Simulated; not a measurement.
**Run times of several calculations on SrLiGaF₆**

Cell: 18 atoms, space group P-31c, a = 5.232 Å, b = 5.232 Å, c = 10.468 Å, α = 90.00°, β = 90.00°, γ = 120.00°.

All runs are DFT with the program on 1 thread of Intel Xeon Platinum 8259CL CPU @ 2.50GHz (Skylake/Cascade Lake) (x86_64; 32 cores open to the job, memory cap 2.5 GiB, no GPU), a shared host.

Q: Rank the runs by wall time, shortest first.
A. single point, PBE with spin–orbit coupling, 420 eV, 5×5×3 k-points, smearing 0.02 eV
B. single point, PBE, 420 eV, 5×5×3 k-points, smearing 0.02 eV
C. single point, r2SCAN, 500 eV, 5×5×3 k-points, smearing 0.02 eV

A: B (26 s, 0.69 GiB), C (44 s, 1.2 GiB), A (3.1 min, 1.5 GiB).
